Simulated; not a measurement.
A plane-wave DFT run (scalar-relativistic PAW potentials unless the input names others): input and command.

```yaml
crystal:
  lattice:
    - [5.9401880256, 0.0, 0.0]
    - [0.0, 5.9401880256, 0.0]
    - [0.0, 0.0, 5.9401880256]
  atoms:
    - { symbol: Ni, position: [0.0, 0.0, 0.0] }
    - { symbol: Ni, position: [0.5, 0.0, 0.5] }
    - { symbol: Ni, position: [0.5, 0.5, 0.0] }
    - { symbol: Ni, position: [0.0, 0.5, 0.5] }
    - { symbol: Se, position: [0.3766844099, 0.3766844099, 0.3766844099] }
    - { symbol: Se, position: [0.1233155901, 0.6233155901, 0.8766844099] }
    - { symbol: Se, position: [0.8766844099, 0.1233155901, 0.6233155901] }
    - { symbol: Se, position: [0.6233155901, 0.8766844099, 0.1233155901] }
    - { symbol: Se, position: [0.6233155901, 0.6233155901, 0.6233155901] }
    - { symbol: Se, position: [0.8766844099, 0.3766844099, 0.1233155901] }
    - { symbol: Se, position: [0.1233155901, 0.8766844099, 0.3766844099] }
    - { symbol: Se, position: [0.3766844099, 0.1233155901, 0.8766844099] }
basis:
  ecutwfc: 420
kpoints:
  mp_grid: { grid: [6, 6, 6] }
hamiltonian:
  xc: pbe
scf:
  occupations: { method: gaussian, width: 0.1 }
  max_iter: 3
output:
  forces: true
  eigenvalues: true
  stress: true
```

```bash
dft run input.yaml --threads 2 --pin off --max-ram 5120MiB --backend cpu --events-out ev --progress --plain --runs-dir out
```

Abridged log:
```
Pseudopotentials: kind: paw
Pseudopotential: Ni, paw, valence charge 18, recommended cutoff 420 eV (normal)
Pseudopotential: Se, paw, valence charge 16, recommended cutoff 420 eV (normal)
Functional definition: PBE
Crystal: 12 atoms, lattice volume = 209.604 Å³
Basis set: ecut = 420 eV, 4067 PW (Γ), exchange–correlation on 80×80×80 points (8 copies of the dense FFT grid, shifted against one another)
Bands: 120, of which v1, the nominal top of the filled ones, is band 100 counted from 1 (99 counted from 0)
Symmetry: 24 space group operations
Space group: Pa-3 (ITA 205), of the structure as read, at distance tolerance 5.9e-5 Å
k-points: 24 of 216
Initial density: superposition of atomic densities (neutral atoms: chi_scale 0, normalization atom), corrected by the library's trained network
Initial wavefunctions: pseudopotential atomic-orbital guess
Functional: x = pbe(κ = 0.804, μ = 0.21951497), c = pbe(β = 0.06672455)
SCF iter   1: F=—  HF=-67114.309902 eV  |F-HF|=—  |Δ(HF+E_count)|=         —  Δρ=2.81e-3  dr2=8.71e-3  ethr=1.77e-3  ⟨swp⟩=6.7  Hψ=27705  notcnv=0
SCF iter   2: F=—  HF=-67114.310304 eV  |F-HF|=—  |Δ(HF+E_count)|=   4.02e-4  Δρ=1.21e-3  dr2=1.69e-3  ethr=4.36e-6  ⟨swp⟩=4.0  Hψ=15053  notcnv=0
SCF iter   3: F=—  HF=-67114.310294 eV  |F-HF|=—  |Δ(HF+E_count)|=   1.07e-5  Δρ=2.59e-4  dr2=1.35e-4  ethr=8.45e-7  ⟨swp⟩=3.4  Hψ=13168  notcnv=0
```

Task: What should be changed?

Result: The fault is too few SCF iterations (scf.max_iter: not typed → 3, the first being the value of the sound run). Setting it back cures it. The log, from which this was withheld above, says: «Error: did not converge after 3 iterations: dr2 = 1.35e-4 (threshold 1.00e-7), under the density mixer `msr1`, which `scf.mixing.algorithm: auto` chose by the deck's other keys (type `scf.mixing.algorithm: msr1` to keep it); raise `scf.max_iter`, which need not help a stalled SCF, or adjust the mixing (`scf.mixing`) or, under a smearing, its width (`scf.occupations.width` …» The run stopped without converging. A reference run on usual settings, whose relaxation ended at this geometry, converged, and the end of its own relaxation has pressure 0.01 GPa, largest force 0.001 eV/Å, no gap on the mesh.

The run took 21 s on 2 threads of Arm Neoverse V1, with other jobs on the host, peak memory 0.8 GiB.